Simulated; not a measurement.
A crystal relaxed with r2SCAN+rVV10 has space group Fd-3m:1 (No. 227) and a = 10.922 Å.

```tsv
atom	site	x	y	z
Xx	32e	0.3550	0.3550	0.3550
O	48f	0.2500	0.4268	0.2500
```

r2SCAN gives an indirect gap of 4.56 eV, from X to Γ–X (0.33 of the way from Γ); the least direct gap is 4.62 eV at Γ–X (0.50 of the way from Γ). HSE06 gives an indirect gap of 5.40 eV, from X to Γ–X (0.33 of the way from Γ); the least direct gap is 5.47 eV at Γ–X (0.50 of the way from Γ). The PBE gap is indirect, 4.17 eV (X to Γ–X (0.30 of the way from Γ)), below the direct gap of 4.22 eV at Γ–X (0.50 of the way from Γ). Meshes: r2SCAN 4×4×4, HSE06 2×2×2, PBE 4×4×4. r2SCAN's ε∞ is 3.2 in all directions.

Problem. Which element is Xx?
A. N
B. P
C. As
D. Bi

Solution. C. Xx is As: As2O3 (Fd-3m) from a database structure. As has 3 O at 1.80 Å; O has 2 As at 1.80 Å.

Spin-unpolarised throughout; all numbers are computed.

Spin-orbit coupling is left out.

Where an edge lies off the special points, it is a point of the mesh or the k point where a search put PBE's edge or least direct gap, reused for the other functionals, whose own edges may lie a little apart; PBE's own value is read along its path and can be a few hundredths of an eV high.

The meshes of the hybrids are coarse, so their gaps aren't converged to the digits shown.

For a response run the program warns that the ground state's bands aren't all converged, so ε∞ carries an extra error.

Run times: 7 timed runs behind this (inputs of 20 atoms) needed 3.3 to 49 s of wall time each (median 14 s), on one NVIDIA H100 GPU, with 2 threads of AMD EPYC 7R13 (Zen 3). For example: PBE band structure, 3.3 s; r2SCAN single point, 3.9 s; r2SCAN+rVV10 relaxation, 14 s; HSE06 single point, 49 s. This isn't a like-for-like benchmark. The hosts were shared, and the program was a development build.
